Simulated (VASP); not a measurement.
Runs of VASP 6.6.1 on Si11WC12 (a cell with a defect). The cell holds a defect, 24 atoms: a = 9.245 Å, b = 6.163 Å, c = 6.163 Å, α = 60.00°, β = 60.00°, γ = 60.00°. 

| task | spin | fixed moment (μB) | cell | gap on the mesh (eV) | moment (μB) | largest force (eV/Å) |
| --- | --- | --- | --- | --- | --- | --- |
| relaxation of the atoms | collinear, ferromagnetic start | - | atoms relaxed | none | (a) | 0.02 |
| single point | collinear, ferromagnetic start | - | as given | none | 0.79 | (b) |
| single point | collinear, ferromagnetic start | 1 | as given | - | 1.00 | 3.31 |
| single point | off | - | as given | none | - | 3.21 |

Alike in all rows: level PBEsol+U; potentials or basis VASP PAW PBE potentials, release 64 (W_sv, Si, C); W d U = 2 eV; k mesh 2 × 3 × 3; cutoff (eV) 450; smearing gaussian 0.03 eV; the mesh is coarse, so values aren't converged.

**Question.** Fill in the values left out.

**Answer.** (a) 0.87; (b) 3.29.

Caveats: all runs use coarse meshes; the cell is charged against a uniform background, so pressure and absolute levels hang on convention; the PAW data sets were made with another functional, which shifts forces and pressure a little; the U is typed as a test and isn't derived for this compound; the total moment is fixed, so each spin has its own Fermi level (some runs); U without spin polarisation on a metal has little footing (some runs).

A k mesh can miss the band edges, and the runs leave out spin-orbit coupling on W.

A gap of «none» marks a metal or a gap under the smearing width.

Wall-clock times with 24 atoms in the input: PBEsol+U single point (3 runs), 40 to 80 s each; PBEsol+U relaxation, 7.4 min. They ran on 4 MPI ranks of Intel Xeon 6975P-C (Granite Rapids). Launch command: `mpirun -np 4 vasp_std > vasp.out`. Each time covers all that its run computed. The hosts were shared, so the times are rough.
